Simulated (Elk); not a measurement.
Runs of Elk 11.2.3 (patched build) on W. The structure is cubic, space group Im-3m (No. 229). The conventional cell has a = 3.165 Å, b = 3.165 Å, c = 3.165 Å, α = 90.00°, β = 90.00°, γ = 90.00°. W (site symmetry m-3m) has 8 W at 2.74 Å as nearest neighbours. 

```csv
task,level,potentials or basis,spin,band path,tasks,muffin-tin radii,gmaxvr,lmaxapw,rgkmax,gap on the mesh (eV),V0 of scaled cells (Å³/atom),B0 (GPa)
single point,PBE,APW+lo converged,off,-,"[0, 33, 43, 53]",W 2.43 bohr,20,10,10,none,-,-
single point,PBE,APW+lo with extra local orbitals,off,-,"[0, 33, 43, 53]",W 2.43 bohr,16,10,8,none,-,-
equation of state,PBEsol,APW+lo converged,off,-,-,W 2.43 bohr,20,10,10,-,15.70,(a)
single point,PBE,APW+lo,off,-,[0],W 2.43 bohr,14,9,8,none,-,-
equation of state,PBE,APW+lo converged,off,-,-,W 2.43 bohr,20,10,10,-,16.15,299
```

Alike in all rows: cell as given; k mesh 12 × 12 × 12; smearing fermi-dirac 0.05 eV.

Task: Fill in the values left out.

Result: (a) 315.

A k mesh can miss the band edges, and the runs leave out spin-orbit coupling on W.

A gap of «none» marks a metal or a gap under the smearing width.

Not every run made on this cell is shown here.

Wall-clock times: PBE single point (4 runs), 5.1 to 98 s each; PBEsol equation of state, 94 s. They ran on 4 threads of Arm Neoverse V2 or Intel Xeon 6975P-C (Granite Rapids). Launch command: `OMP_NUM_THREADS=4 elk`. This isn't a like-for-like benchmark. The hosts were shared with other jobs.
